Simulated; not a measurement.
## HgSe: changes ranked by their effect on the pressure

```xyz
2
Lattice="0.0000 3.0360 3.0360 3.0360 0.0000 3.0360 3.0360 3.0360 0.0000" Properties=species:S:1:pos:R:3 pbc="T T T"
Hg    0.0000    0.0000    0.0000
Se    4.5540    4.5540    4.5540
```

Atom numbers follow the list: Hg1, Se2.

The cell is COD entry 1538962, as deposited and not checked against the literature; nothing was relaxed.

Computed with DFT, PBE, all-electron LAPW, scalar-relativistic.

Sampling and basis: a Γ-centred 9×9×9 k mesh, Fermi–Dirac smearing of 0.02 eV, basis error target 0.25 meV/atom, no spin polarisation.

Spin–orbit coupling is off unless a change turns it on.

In this reference run the pressure is 4.9 GPa (positive in compression). Each change below is made alone, on the same k mesh, with fractional coordinates held unless an atom is moved; x, y and z are the Cartesian axes.

(1) One change shifts the pressure by -1.8 GPa. Which?
A. functional lda
B. x and y strained by -1.5 %, z held
C. functional pbesol
D. atom 1 (Hg) moved by (0.0566, 0.0566, 0.0000) Å
E. spin-orbit coupling on
F. functional r2scan

Answers

(1) F. The others give: spin-orbit coupling on, -0.6 GPa; functional pbesol, -3.2 GPa; x and y strained by -1.5 %, z held, +2.1 GPa; functional lda, -5.1 GPa; atom 1 (Hg) moved by (0.0566, 0.0566, 0.0000) Å, +0.1 GPa.

Cost: 7 timed runs behind this (inputs of 2 atoms) needed 40 s to 4.2 min of wall time each (median 58 s), on one thread of Arm Neoverse V1 (where recorded). Launch command of the longest: `dft run input.yaml --threads 1 --pin off --max-ram 2048MiB --backend cpu --events-out ev --progress --plain --runs-dir out`. Some hosts were shared, and the program was a development build.
